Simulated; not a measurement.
# CuO (Cc): settings compared

Aim: see how the results for CuO move with the level of theory and the settings. Levels: LDA, BLYP. Tasks: relaxation of cell and atoms.

All numbers are computed with an electronic-structure code; they aren't measurements. Logs are shortened: lines on timing, memory, paths and dates and some standing lists are left out, and cuts for length are marked.

### 1 The structure

It takes space group Cc (No. 9, monoclinic). The conventional cell has a = 4.689 Å, b = 3.427 Å, c = 5.132 Å, α = 90.00°, β = 99.65°, γ = 90.00°. Cu (site symmetry 1) is surrounded by 4 O at 1.91 to 2.02 Å. O (site symmetry 1) has 4 Cu at 1.91 to 2.02 Å as nearest neighbours.

### 2 Relaxation of cell and atoms, LDA

input.yaml reads:

```yaml
crystal:
  lattice:
    - [2.34464976, -1.71339982, 0.0]
    - [2.34464976, 1.71339982, 0.0]
    - [-0.86054991, 0.0, 5.05943948]
  atoms:
    - { symbol: Cu, position: [0.0032, 0.4968, 0.0] }
    - { symbol: Cu, position: [0.4968, 0.0032, 0.5] }
    - { symbol: O, position: [0.5714, 0.4056, 0.2537] }
    - { symbol: O, position: [0.4056, 0.5714, 0.7537] }
hamiltonian:
  xc: lda
  pseudopotentials: { kind: paw }
kpoints:
  mp_grid: { grid: [10, 10, 5] }
scf:
  occupations: { method: fermi_dirac, width: 0.05 }
output:
  forces: true
  stress: true
  eigenvalues: true
relax:
  f_tol: 0.01
  max_steps: 40
  cell: { stress_tol: 0.05 }
```

Potentials or basis: built-in PAW.

Command:

```sh
> dft run input.yaml --threads 2 --pin off --max-ram 5632MiB --backend cpu --events-out ev --progress --plain --runs-dir out
```

What it wrote:

```text
Warning: RAYON_NUM_THREADS=2 ignored (pool sized by the plan → 2); use --threads N
Engine: dft, aarch64-unknown-linux-gnu
Pseudopotentials: kind: paw
Pseudopotential: Cu, paw, valence charge 19, recommended cutoff 420 eV (normal), Cu.paw
Pseudopotential: O, paw, valence charge 6, recommended cutoff 420 eV (normal), O.paw
Functional definition: SPW92
  exchange = slater_x
  correlation = pw_c
Crystal: 4 atoms, lattice volume = 40.651 Å³
Basis set: ecut = 420 eV, 789 PW (Γ)
Bands: 30, of which v1, the nominal top of the filled ones, is band 25 counted from 1 (24 counted from 0)
Symmetry: 2 space group operations
Space group: Cc (ITA 9), of the structure as read, at distance tolerance 3.4e-5 Å
k-points: 141 of 500 (time reversal used)
Non-local potential: Cu, projectors of the file, l = 0: 3, l = 1: 2, l = 2: 3, l = 3: 1
Non-local potential: O, projectors of the file, l = 0: 2, l = 1: 2, l = 2: 1
PAW form: soft (Blöchl's): semilocal exchange-correlation on the pseudo side does not see the compensation charge
PAW frozen core: Cu, regenerated for the run's functional, and the local potential with it (the file was generated under x = pbe(κ = 0.804, μ = 0.2195149727645171), c = pbe(β = 0.06672455060314922))
PAW frozen core: O, regenerated for the run's functional, and the local potential with it (the file was generated under x = pbe(κ = 0.804, μ = 0.2195149727645171), c = pbe(β = 0.06672455060314922))
PAW one-centre angular grid: Cu, 590 points (default); XC on 64 Gauss nodes
PAW one-centre angular grid: O, 110 points (default); XC on 64 Gauss nodes
Initial density: superposition of atomic densities (neutral atoms: chi_scale 0, normalization atom), corrected by the library's trained network
Initial wavefunctions: pseudopotential atomic-orbital guess
Functional: x = slater, c = lda
SCF iter   1: F=—  HF=-14219.137446 eV  |F-HF|=—  |Δ(HF+E_count)|=         —  Δρ=2.32e-2  dr2=1.41e-1  ethr=1.77e-3  ⟨swp⟩=5.8  Hψ=14824  notcnv=0
preconditioner: auto → Kerker (q_TF=auto, 2.824 Å⁻¹)  [metal: Δε(μ)=0.024 eV  Ē_g=11.029 eV  σ=0.050 eV  W_gap=0.12  n_scr=20 (ndim 8)  ℏωp=34.0 eV  f_vac=0.000  D(μ)=2.28/eV (n_scr^D=22)]
SCF iter   2: F=—  HF=-14219.098931 eV  |F-HF|=—  |Δ(HF+E_count)|=   3.85e-2  Δρ=8.83e-3  dr2=3.03e-2  ethr=2.83e-4  ⟨swp⟩=2.1  Hψ=7661  notcnv=0
SCF iter   3: F=—  HF=-14219.092237 eV  |F-HF|=—  |Δ(HF+E_count)|=   6.69e-3  Δρ=3.67e-3  dr2=4.55e-3  ethr=6.06e-5  ⟨swp⟩=2.6  Hψ=6663  notcnv=0
SCF iter   4: F=—  HF=-14219.090963 eV  |F-HF|=—  |Δ(HF+E_count)|=   1.27e-3  Δρ=1.05e-3  dr2=3.14e-4  ethr=9.11e-6  ⟨swp⟩=2.6  Hψ=6470  notcnv=0
SCF iter   5: F=—  HF=-14219.090895 eV  |F-HF|=—  |Δ(HF+E_count)|=   6.84e-5  Δρ=2.38e-4  dr2=2.46e-5  ethr=6.27e-7  ⟨swp⟩=2.1  Hψ=6639  notcnv=0
SCF iter   6: F=—  HF=-14219.090880 eV  |F-HF|=—  |Δ(HF+E_count)|=   1.47e-5  Δρ=5.00e-5  dr2=8.12e-7  ethr=4.92e-8  ⟨swp⟩=2.5  Hψ=6502  notcnv=0
SCF iter   7: F=—  HF=-14219.090880 eV  |F-HF|=—  |Δ(HF+E_count)|=   4.27e-8  Δρ=2.71e-5  dr2=2.98e-7  ethr=2.00e-10  ⟨swp⟩=5.0  Hψ=17938  notcnv=0
SCF iter   8: F=-14219.090880 eV  HF=-14219.090880 eV  |F-HF|=2.76e-8  |Δ(HF+E_count)|=   7.20e-8  Δρ=6.86e-6  dr2=1.75e-8  ethr=2.00e-10  ⟨swp⟩=3.0  Hψ=15899  notcnv=0
SCF 1 converged in 8 iterations: F = -14219.090880 eV  dr2 = 1.75e-8
relax step   1: F+E_penalty+E_count = -14219.09088004 eV  Δ(F+E_penalty+E_count) = +0.000e0 eV  max|allowed force component| = 5.607e-1 eV/Å  Δτ_max = 0.0000 Å  P = -9.563 GPa  Ω = 40.651 Å³  (8 SCF iters, dr2 threshold 1.00e-7 eV, accepted)
Crystal: 4 atoms, lattice volume = 39.815 Å³
Basis set: ecut = 420 eV, 775 PW (Γ)
Initial density: handed on by an earlier stage of this run
Initial wavefunctions: those handed on with the density
iter 1 solved again at ethr=2.38e-5 eV; its pass at ethr=3.10e-3 eV (dr2=1.19e-2 eV) is discarded
SCF iter   1: F=—  HF=-14219.178871 eV  |F-HF|=—  |Δ(HF+E_count)|=         —  Δρ=7.11e-3  dr2=1.20e-2  ethr=2.38e-5  ⟨swp⟩=1.0  Hψ=19066  notcnv=0
preconditioner: auto → Kerker (q_TF=auto, 2.834 Å⁻¹)  [metal: Δε(μ)=0.012 eV  Ē_g=11.290 eV  σ=0.050 eV  W_gap=0.06  n_scr=20 (ndim 8)  ℏωp=34.3 eV  f_vac=0.000  D(μ)=2.36/eV (n_scr^D=26)]
SCF iter   2: F=—  HF=-14219.176974 eV  |F-HF|=—  |Δ(HF+E_count)|=   1.90e-3  Δρ=2.74e-3  dr2=1.92e-3  ethr=2.38e-5  ⟨swp⟩=1.4  Hψ=4284  notcnv=0
[... 82 lines left out ...]
SCF iter   1: F=—  HF=-14219.331063 eV  |F-HF|=—  |Δ(HF+E_count)|=         —  Δρ=6.04e-3  dr2=3.80e-3  ethr=7.23e-6  ⟨swp⟩=2.0  Hψ=23846  notcnv=0
preconditioner: auto → LDOS  [metal: Δε(μ)=0.027 eV  Ē_g=11.612 eV  σ=0.050 eV  W_gap=0.13  n_scr=16 (ndim 8)  ℏωp=33.9 eV  f_vac=0.020  D(μ)=2.56/eV (n_scr^D=32)  β→1.0]
[... 126 lines left out ...]
iter 1 solved again at ethr=7.62e-9 eV; its pass at ethr=3.10e-3 eV (dr2=3.81e-6 eV) is discarded
SCF iter   1: F=—  HF=-14219.346093 eV  |F-HF|=—  |Δ(HF+E_count)|=         —  Δρ=1.80e-4  dr2=2.73e-6  ethr=7.62e-9  ⟨swp⟩=3.0  Hψ=21734  notcnv=0
SCF iter   2: F=—  HF=-14219.346094 eV  |F-HF|=—  |Δ(HF+E_count)|=   7.22e-7  Δρ=2.21e-5  dr2=6.00e-8  ethr=5.47e-9  ⟨swp⟩=1.3  Hψ=4967  notcnv=0
SCF iter   3: F=—  HF=-14219.346094 eV  |F-HF|=—  |Δ(HF+E_count)|=   5.96e-8  Δρ=7.79e-6  dr2=1.05e-8  ethr=1.41e-11  ⟨swp⟩=5.1  Hψ=17770  notcnv=0
SCF iter   4: F=-14219.346094 eV  HF=-14219.346094 eV  |F-HF|=4.59e-9  |Δ(HF+E_count)|=   4.01e-9  Δρ=3.82e-6  dr2=2.98e-9  ethr=1.41e-11  ⟨swp⟩=4.0  Hψ=15270  notcnv=0
SCF 21 converged in 4 iterations: F = -14219.346094 eV  dr2 = 2.98e-9
relax step  21: F+E_penalty+E_count = -14219.34609412 eV  Δ(F+E_penalty+E_count) = -1.207e-5 eV  max|allowed force component| = 4.501e-4 eV/Å  Δτ_max = 0.0003 Å  P = -0.000 GPa  Ω = 41.063 Å³  energy of the carried Pulay correction = -1.005e-5 eV  (4 SCF iters, dr2 threshold 7.06e-9 eV, accepted)
iter 1 solved again at ethr=8.44e-8 eV; its pass at ethr=3.10e-3 eV (dr2=4.22e-5 eV) is discarded
SCF iter   1: F=—  HF=-14219.346073 eV  |F-HF|=—  |Δ(HF+E_count)|=         —  Δρ=1.96e-5  dr2=2.02e-8  ethr=8.44e-8  ⟨swp⟩=3.0  Hψ=26096  notcnv=0
SCF iter   2: F=—  HF=-14219.346077 eV  |F-HF|=—  |Δ(HF+E_count)|=   3.09e-6  Δρ=9.51e-6  dr2=1.92e-8  ethr=4.04e-11  ⟨swp⟩=2.0  Hψ=7804  notcnv=0
SCF iter   3: F=—  HF=-14219.346077 eV  |F-HF|=—  |Δ(HF+E_count)|=   5.04e-9  Δρ=5.19e-6  dr2=5.59e-9  ethr=3.84e-11  ⟨swp⟩=2.0  Hψ=7680  notcnv=0
SCF iter   4: F=—  HF=-14219.346077 eV  |F-HF|=—  |Δ(HF+E_count)|=   1.94e-9  Δρ=1.59e-6  dr2=5.29e-10  ethr=1.12e-11  ⟨swp⟩=2.6  Hψ=7259  notcnv=0
SCF iter   5: F=-14219.346077 eV  HF=-14219.346077 eV  |F-HF|=2.00e-11  |Δ(HF+E_count)|=  1.91e-10  Δρ=2.25e-7  dr2=1.05e-11  ethr=1.00e-12  ⟨swp⟩=3.0  Hψ=16788  notcnv=0
SCF 22 converged in 5 iterations: F = -14219.346077 eV  dr2 = 1.05e-11
relax step  22: F+E_penalty+E_count = -14219.34607657 eV  Δ(F+E_penalty+E_count) = +1.755e-5 eV  max|allowed force component| = 4.386e-4 eV/Å  Δτ_max = 0.0000 Å  P = -0.000 GPa  Ω = 41.063 Å³  stress off target by 1.93e-2 GPa  SCF on the basis re-selected at this cell (its energy is not comparable with the rows above)  (5 SCF iters)
basis re-selected at this cell: Δ(F+E_penalty+E_count) = +1.755e-5 eV, ΔP = +0.000 GPa vs the last step (what re-selecting the basis moved, of the pressure what is left beyond the Pulay correction that the steps carried, after the strain that the cell walked since its last selection, with what the two solves' SCF thresholds leave and, on support functions, any second-order correction that the steps lacked; it is no measure of the basis error at this ecutwfc). This SCF's stress stands 1.93e-2 GPa from its target on what of the cell is left free (relax.cell.stress_tol is 5.00e-2 GPa) and its largest allowed force component is 4.39e-4 eV/Å (relax.f_tol is 1.00e-2 eV/Å): within both
SCF converged after 5 iterations
Free energy (F): -14219.346077 eV
Harris-Foulkes:  -14219.346077 eV  (|F-HF|=2.00e-11)
Internal energy: -14219.325548 eV  (E = F + TS)
E sigma→0 (E₀):  -14219.335812 eV
Entropy (-TS):   -0.020528 eV (-5.132 meV/atom)
Fermi energy:    11.865241 eV
--- Per-component energies (eV) ---
  E_band       = -884.616306
  E_kinetic    = 943.814058
  E_local      = -9878.677049  (includes V_loc(G=0)·N_el)
  E_nonlocal   = 886.479021
  E_hartree    = 4271.794687
  E_xc         = -321.544163
  E_vxc        = -415.410023  (∫ρ·V_xc dr)
  E_paw        = -3473.867785  (= ΣΔE_a)
  E_vpaw       = -964.417509  (= ΣTr[D̂ρ^β])
  E_aug_tail   = 0.005411  (compensation charges beyond the density's cutoff)
  E_ewald      = -6648.422891
  E_core_change = 1.093163  (= ΣΔE_core)
  E_smearing   = -0.020528  (= −TS)
  E_closure    = -0.000000  (closes the sum)
  Σ components = -14219.346077   (vs F -14219.346077, Δ=0.00e0)
--- Forces (eV/Å), atoms counted from 1 ---
  atom   1  Cu    -0.00000062    -0.00001465    -0.00000200
  atom   2  Cu    -0.00000062     0.00001465    -0.00000200
  atom   3  O      0.00000103     0.00043864     0.00000148
  atom   4  O      0.00000103    -0.00043864     0.00000148
  max |Σ_I F_I| component: 1.03e-6 eV/Å
--- Stress (GPa, compression-positive) ---
       -0.017834      -0.000000      -0.005159
       -0.000000       0.018566      -0.000000
       -0.005159      -0.000000      -0.001011
  P = ⅓ Tr σ = -0.0001 GPa (-0.001 kbar)
--- Band table (eV; the first three rows and the last of 141) ---
  k-point 0: bands = ["-100.2646", "-100.2641", "-58.2065", "-58.2065", "-58.1605", "-58.1520", "-57.8710", "-57.8710", "-8.3870", "-6.8087", "2.8873", "5.8414", "5.8469", "7.6588", "8.0504", "8.0511", "8.1608", "8.5412", "9.0222", "9.2318", "9.2340", "9.2657", "9.3680", "9.7694", "12.5971", "12.6035", "13.4850", "17.9610", "19.3989", "25.3062"]
  k-point 1: bands = ["-100.2646", "-100.2641", "-58.2065", "-58.2065", "-58.1597", "-58.1528", "-57.8710", "-57.8710", "-8.2641", "-6.9978", "3.3225", "5.8578", "5.8623", "7.4796", "7.8465", "7.8467", "7.9102", "8.1585", "9.2091", "9.2754", "9.3582", "9.5685", "9.5711", "9.6672", "12.4062", "12.4120", "13.9895", "17.1282", "20.5913", "25.4177"]
  k-point 2: bands = ["-100.2644", "-100.2642", "-58.2065", "-58.2065", "-58.1575", "-58.1549", "-57.8710", "-57.8710", "-7.9209", "-7.4434", "4.4779", "5.8876", "5.8894", "6.0266", "7.6120", "7.6121", "7.9780", "8.1137", "9.3009", "9.3104", "9.3325", "9.4584", "10.0917", "10.0935", "12.0256", "12.0286", "14.9953", "16.0496", "22.5968", "24.7119"]
  k-point 140: bands = ["-100.2625", "-100.2625", "-58.2240", "-58.2227", "-58.1530", "-58.1530", "-57.8844", "-57.8837", "-6.8074", "-6.6593", "5.1101", "5.1212", "5.7534", "5.7990", "5.8096", "5.9069", "8.4927", "8.7884", "9.3229", "9.3232", "9.6644", "9.6652", "10.3959", "10.3966", "10.9764", "11.8381", "14.9274", "16.3253", "22.7159", "22.7578"]
--- Relaxed structure (16 steps of the walk, 16 accepted, 6 SCFs on fresh bases) ---
  F+E_penalty+E_count = -14219.34607657 eV   max|allowed force component| = 4.386e-4 eV/Å   (the final SCF, on the basis selected at the relaxed cell)
  cell:  # Å, volume = 41.0634 Å³
    - [2.014196978279045, -2.0155222354434787, 0.15886807645576273]
    - [2.014196978279045, 2.0155222354434787, 0.15886807645576273]
    - [-0.3964488112921224, 0.0, 5.026221714775512]
  atoms:
    - { symbol: Cu, position: [-0.00575031604201235, 0.4942505895161075, 0.0018500154825725722] }
    - { symbol: Cu, position: [0.49425058951610745, -0.005750316042012385, 0.5018500154825726] }
    - { symbol: O, position: [0.49426858251729383, 0.4942311440086116, 0.25184998451742746] }
    - { symbol: O, position: [0.4942311440086114, 0.4942685825172936, 0.7518499845174276] }
```

Wall time 2.6 min (2 threads of Arm Neoverse V2, shared host); peak memory 0.41 GiB.

What came out:

| Property | Result |
| --- | --- |
| Free energy | -14219.3461 eV |
| Relaxed volume | 10.27 Å³/atom |
| Relaxed cell | a = 2.854 Å, b = 2.854 Å, c = 5.042 Å, α = 90.00°, β = 90.00°, γ = 89.86° |
| Space group after relaxing (to 0.05 Å) | P4_2/mmc (No. 131) |
| Energy gained by relaxing | 63.8 meV/atom |
| Ionic steps | 22 |
| Pressure after relaxing | 0.0 GPa |
| Band gap on the k mesh | none (metal or under the smearing width) |

Step by step:
```
step  energy change (eV)  largest force (eV/Å)  volume (Å³)
   1              0.0000                0.7899        40.65
   2             -0.0856                0.6375        39.81
   3             -0.1705                0.1129        38.91
   4             -0.1954                0.0121        39.93
   5             -0.1999                0.0578        40.68
   6             -0.2046                0.0021        40.32
   7             -0.2044                0.0001        40.40
   8             -0.2276                0.0021        40.40
   9             -0.2395                0.0037        40.72
  10             -0.2400                0.0007        40.92
  11             -0.2402                0.0002        40.88
  12             -0.2498                0.0013        40.88
  13             -0.2521                0.0007        41.00
  14             -0.2522                0.0002        41.03
  15             -0.2543                0.0003        41.03
  16             -0.2548                0.0010        41.05
  17             -0.2548                0.0008        41.06
  18             -0.2550                0.0009        41.06
  19             -0.2550                0.0002        41.06
  20             -0.2552                0.0001        41.06
  21             -0.2552                0.0005        41.06
  22             -0.2552                0.0004        41.06
```

Final structure:
```
Cu O
1.0
     2.01420   -2.01552    0.15887
     2.01420    2.01552    0.15887
    -0.39645    0.00000    5.02622
Cu O
2 2
Direct
  0.99425 0.49425 0.00185
  0.49425 0.99425 0.50185
  0.49427 0.49423 0.25185
  0.49423 0.49427 0.75185
```

Levels at points of the mesh, in eV from the Fermi level:
```csv
k point,band 21,band 22,band 23,band 24,band 25,band 26,band 27,band 28,band 29,band 30
"(0.00, 0.00, 0.00)",-2.63,-2.60,-2.50,-2.10,0.73,0.74,1.62,6.10,7.53,13.44
"(0.00, -0.50, 0.00)",-2.45,-2.07,-1.70,-1.63,0.26,0.49,3.36,6.05,6.74,11.11
"(-0.50, -0.50, 0.00)",-2.54,-2.54,-1.65,-1.26,-1.26,1.23,1.71,7.06,10.07,10.12
```

Caveat: the plane-wave basis is chosen anew once the cell has moved, so the energies of steps on either side of that aren't comparable; the pressure holds a Pulay correction of +0.9 GPa for the finite cutoff; the run has no spin polarisation; semilocal functionals often make such compounds metallic where correlation or magnetic order opens a gap, which also shifts bond lengths; the PAW data sets come from PBE, with cores solved anew for the run's functional, which leaves a small shift of forces and pressure. With open d or f shells a metallic result of LDA can be an artefact of self-interaction; +U or a hybrid may open a gap.

### 3 Relaxation of cell and atoms, BLYP

input.yaml, as its differences from that of step 2:

```diff
@@ -11,3 +11,3 @@
 hamiltonian:
-  xc: lda
+  xc: blyp
   pseudopotentials: { kind: paw }
```

Potentials or basis: built-in PAW.

Command:

```sh
> dft run input.yaml --threads 2 --pin off --max-ram 5632MiB --backend cpu --events-out ev --progress --plain --runs-dir out
```

Run time: 2.5 min. Hardware: 2 threads of Arm Neoverse V2, shared host; peak memory 0.43 GiB.

Results (log left out):

- Free energy: -14404.8835 eV
- Relaxed volume: 11.65 Å³/atom
- Relaxed cell: a = 2.994 Å, b = 2.994 Å, c = 5.196 Å, α = 90.00°, β = 90.00°, γ = 89.89°
- Space group after relaxing (to 0.05 Å): P4_2/mmc (No. 131)
- Energy gained by relaxing: 106.2 meV/atom
- Ionic steps: 20
- Pressure after relaxing: 0.0 GPa
- Band gap on the k mesh: none (metal or under the smearing width)

Step by step:
| step | energy change (eV) | largest force (eV/Å) | volume (Å³) |
| --- | --- | --- | --- |
| 1 | 0.0000 | 0.7787 | 40.65 |
| 2 | -0.1571 | 0.5680 | 42.98 |
| 3 | -0.2494 | 0.2723 | 44.15 |
| 4 | -0.2676 | 0.0261 | 45.37 |
| 5 | -0.2753 | 0.0167 | 45.08 |
| 6 | -0.2754 | 0.0004 | 45.07 |
| 7 | -0.2754 | 0.0012 | 45.09 |
| 8 | -0.3560 | 0.0021 | 45.09 |
| 9 | -0.3878 | 0.0054 | 45.88 |
| 10 | -0.3968 | 0.0169 | 46.37 |
| 11 | -0.3978 | 0.0068 | 46.32 |
| 12 | -0.3977 | 0.0008 | 46.36 |
| 13 | -0.4171 | 0.0025 | 46.36 |
| 14 | -0.4214 | 0.0005 | 46.54 |
| 15 | -0.4218 | 0.0001 | 46.56 |
| 16 | -0.4241 | 0.0001 | 46.56 |
| 17 | -0.4245 | 0.0003 | 46.59 |
| 18 | -0.4248 | 0.0003 | 46.59 |
| 19 | -0.4249 | 0.0007 | 46.59 |
| 20 | -0.4248 | 0.0006 | 46.59 |

Final structure:
```cif
data_structure
_symmetry_space_group_name_H-M 'P 1'
_symmetry_Int_Tables_number 1
_cell_length_a 2.9942
_cell_length_b 2.9942
_cell_length_c 5.1963
_cell_angle_alpha 90.005
_cell_angle_beta 90.005
_cell_angle_gamma 89.890
_cell_volume 46.59
loop_
_atom_site_label
_atom_site_type_symbol
_atom_site_fract_x
_atom_site_fract_y
_atom_site_fract_z
_atom_site_occupancy
Cu1 Cu 0.99424 0.49428 0.00185 1
Cu2 Cu 0.49428 0.99424 0.50185 1
O1 O 0.49426 0.49422 0.25185 1
O2 O 0.49422 0.49426 0.75185 1
```

Levels at points of the mesh, in eV from the Fermi level:
| k point | band 21 | band 22 | band 23 | band 24 | band 25 | band 26 | band 27 | band 28 | band 29 | band 30 |
| --- | --- | --- | --- | --- | --- | --- | --- | --- | --- | --- |
| (0.00, 0.00, 0.00) | -2.28 | -2.23 | -2.19 | -1.83 | 0.66 | 0.66 | 1.40 | 6.28 | 7.06 | 13.15 |
| (0.00, -0.50, 0.00) | -2.22 | -1.80 | -1.51 | -1.43 | 0.21 | 0.47 | 3.90 | 5.71 | 6.30 | 10.96 |
| (-0.50, -0.50, 0.00) | -2.28 | -2.28 | -1.55 | -1.18 | -1.18 | 1.07 | 2.42 | 7.13 | 9.42 | 9.44 |

Caveat: the plane-wave basis is chosen anew once the cell has moved, so the energies of steps on either side of that aren't comparable; the pressure holds a Pulay correction of +0.8 GPa for the finite cutoff; the volume moved by +15 % from the deposited cell, more than functionals usually miss; the run has no spin polarisation; semilocal functionals often make such compounds metallic where correlation or magnetic order opens a gap, which also shifts bond lengths; the PAW data sets come from PBE, with cores solved anew for the run's functional, which leaves a small shift of forces and pressure.
